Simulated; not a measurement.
The system is MoPt.

```
CELL_PARAMETERS angstrom
2.82147 0.00000 0.00000
-1.41074 2.44347 0.00000
0.00000 0.00000 4.52709
ATOMIC_POSITIONS crystal
Pt 0.33333 0.66667 0.50000
Mo 0.66667 0.33333 0.00000
```

The cell comes from a database or a generator and needn't be the stable form of this composition.

| Property | Result |
| --- | --- |
| Program | unnamed code |
| Task | relaxation of cell and atoms |
| Functional | PBEsol |
| Potentials or basis | built-in PAW |
| Cutoff | 420 eV (not typed: the program's choice for these potentials) |
| k mesh | 11 × 11 × 6 |
| Occupations | fermi-dirac, width 0.05 eV |
| Spin | no spin polarisation |

At the start: volume 15.61 Å³/atom.

Where does the relaxation end?

It ends after 5 steps and the volume is 14.98 Å³/atom (-4.0 %); space group P-6m2 (No. 187, to 0.05 Å).

Step by step:
```csv
step,energy change (eV),largest force (eV/Å),volume (Å³)
1,0.0000,0.0000,31.21
2,-0.0435,0.0000,30.16
3,-0.0449,0.0000,29.96
4,-0.0449,0.0000,29.96
5,-0.0445,0.0000,29.96
```

Final structure:
```
CELL_PARAMETERS angstrom
2.77836 0.00000 0.00000
-1.38918 2.40613 0.00000
0.00000 0.00000 4.48119
ATOMIC_POSITIONS crystal
Pt 0.33333 0.66667 0.50000
Mo 0.66667 0.33333 0.00000
```

Caveat: the plane-wave basis is chosen anew once the cell has moved, so the energies of steps on either side of that aren't comparable; the PAW data sets come from PBE, with cores solved anew for the run's functional, which leaves a small shift of forces and pressure.

Timing: the PBEsol cell relaxation behind this (2 atoms in its input) took 12 s of wall time on 2 threads of Arm Neoverse V2, with a peak memory of 0.35 GiB. Launch command: `dft run input.yaml --threads 2 --pin off --max-ram 5632MiB --backend cpu --events-out ev --progress --plain --runs-dir out`. The host was shared, and the program was a development build.
